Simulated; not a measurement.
**PtSe2 (Sudovikovite): how the settings move a single-point run**

Aim: see which settings change the result for PtSe2 (Sudovikovite), by how much, and at what cost.

Method: reference: DFT, PBE, PAW with the program's default frozen-core files, scalar-relativistic.

2 further runs of the same task are left out: 2 that didn't finish.

## (1) The starting structure

Symmetry: P-3m1, No. 164, trigonal system. Conventional cell: a = 3.752 Å, b = 3.752 Å, c = 6.522 Å, α = 90.00°, β = 90.00°, γ = 120.00°. Pt (site symmetry -3m) is surrounded by 6 Se at 2.53 Å. Se (site symmetry 3m) has 3 Pt at 2.53 Å as nearest neighbours.

Structure file:

```
Pt Se
1.0
     3.75153    0.00000    0.00000
    -1.87576    3.24892    0.00000
     0.00000    0.00000    6.52194
Pt Se
1 2
Direct
  0.00000 0.00000 0.00000
  0.33333 0.66667 0.20036
  0.66667 0.33333 0.79964
```

## (2) Reference

The input, input.yaml:

```yaml
crystal:
  lattice:
    - [3.7515277908, 0.0, 0.0]
    - [-1.8757638954, 3.2489183698, 0.0]
    - [0.0, 0.0, 6.5219367433]
  atoms:
    - { symbol: Pt, position: [0.0, 0.0, 0.0] }
    - { symbol: Se, position: [0.3333333333, 0.6666666667, 0.2003567022] }
    - { symbol: Se, position: [0.6666666667, 0.3333333333, 0.7996432978] }
kpoints:
  mp_grid: { grid: [11, 11, 7] }
scf:
  occupations: { method: fermi_dirac, width: 0.05 }
hamiltonian:
  xc: pbe
  pseudopotentials: { kind: paw }
output:
  forces: true
  stress: true
  eigenvalues: true
  efg: { contact_densities: true }
  populations: true
  write_density: true
  write_potential: true
  elf: true
  volumetric_format: npy
```

Launch:

```
dft run input.yaml --threads 1 --pin off --max-ram 3072MiB --backend cpu --events-out ev --progress --plain --runs-dir out
```

## (3) Changed: ecutrho_ratio 6

Edit input.yaml of step 2 so:

```diff
@@ -22,5 +22,3 @@
   populations: true
-  write_density: true
-  write_potential: true
-  elf: true
-  volumetric_format: npy
+basis:
+  ecutrho_ratio: 6
```

Q: Predict the outcome of this session. Wanted: for each run, ending; energy change; pressure; gap; force.

As calculated:

```
               run     ending  energy change  pressure (GPa)  gap (eV)  force (eV/Å)  cycles  time
         reference  converged              0             0.0      0.89          0.00       7  17 s
1: ecutrho_ratio 6  converged   0.0 meV/atom             0.0      0.89          0.00       7  15 s
```

Times don't compare one to one where runs were asked for different outputs or read a saved state (see the inputs); cycles may leave out searches for a lower state.

Residual by cycle in the longest SCF loop of each run; runs are numbered as in the table. The quantity is the density residual dr2, in eV.

```
cycle  reference    run 1
    1    0.00251  0.00251
    2     9.0e-4   9.0e-4
    3     2.1e-4   2.1e-4
    4     7.3e-6   7.3e-6
    5     1.7e-6   1.7e-6
    6     2.6e-7   2.6e-7
    7     3.1e-8   3.1e-8
```

**Reading.** Changing the numerical grids leaves the energy as it was (0.0 meV/atom). The gap of the reference lacks spin-orbit coupling, though the cell holds Pt.

**Sources of the measured values.**

Angle-resolved photoemission on a single crystal, cleaved in situ and held at 20 K, shows a type-II Dirac point on the Γ–A line. It lies 1.48 eV below the Fermi level at kz = 0.37 c*, where c* = 2π/c, and the cone is strongly tilted along the out-of-plane direction [1].

X-ray photoelectron spectroscopy places the main Pt 4f component, assigned to PtSe₂, at about 72.3 eV in films made by selenising platinum layers 0.5 nm [4] and 5 nm [2] thick. Both spectra also contain smaller contributions from oxides and unreacted metal [2, 4]. A film grown by metal-organic chemical vapour deposition gives 73.3 eV, with C 1s as the charge reference [5]. The two positions differ by 1.0 eV, so the absolute binding energy is less certain than either figure suggests.

Raman spectroscopy at room temperature gives the in-plane Eg mode at about 175 cm⁻¹ and the out-of-plane A1g mode at 205 cm⁻¹ in a bulk crystal [1]. Selenised films give about 176 and 210 cm⁻¹, the Eg mode rising slightly as the film becomes thinner [2]. Rounded positions near 200 and 300 cm⁻¹, given for Eg and A1g in bulk and atomically thin samples [3], conflict with these measurements and should not be used for comparison. Anharmonicity and thermal expansion should put the room-temperature frequencies slightly below those of a static harmonic calculation.

A weaker feature near 230 cm⁻¹ in selenised films is attributed to a longitudinal optical mode by analogy with related layered compounds [2]. In the film from 0.5 nm of platinum it resolves into peaks near 230 and 237 cm⁻¹, assigned jointly to the A2u and Eu longitudinal modes [4].

Low-frequency Raman and coherent phonon spectroscopy follow the layer-breathing modes of films grown by molecular beam epitaxy on ZnO(0001). Through a linear chain model, these yield C33 = 31.8 ± 0.95 GPa and, extrapolated to the bulk, a cross-plane longitudinal sound velocity of 1873 ± 42 m/s [6].

Sources

[1] "Experimental evidence of type-II Dirac fermions in PtSe2" (2017, arXiv:1703.04242)
[2] "High-performance hybrid electronic devices from layered PtSe2 films grown at low temperature" (2016, arXiv:1606.08673)
[3] "Atomically thin noble metal dichalcogenide: a broadband mid-infrared semiconductor" (2018, doi:10.1038/s41467-018-03935-0)
[4] "Raman Characterization of Platinum Diselenide Thin Films" (2015, arXiv:1512.09317)
[5] "Metal-Organic Chemical Vapor Deposition of PtSe2" (2023, arXiv:2301.13709)
[6] "Phonon dynamics and thermal conductivity of PtSe2 thin films: Impact of crystallinity and film thickness on heat dissipation" (2021, arXiv:2111.13395)

Time and hardware: of two timed runs behind this (inputs of 3 atoms), the shorter took 15 s of wall time and the longer 17 s, on one thread of Arm Neoverse V1. The hosts were shared, so the times are rough. The program was a development build.
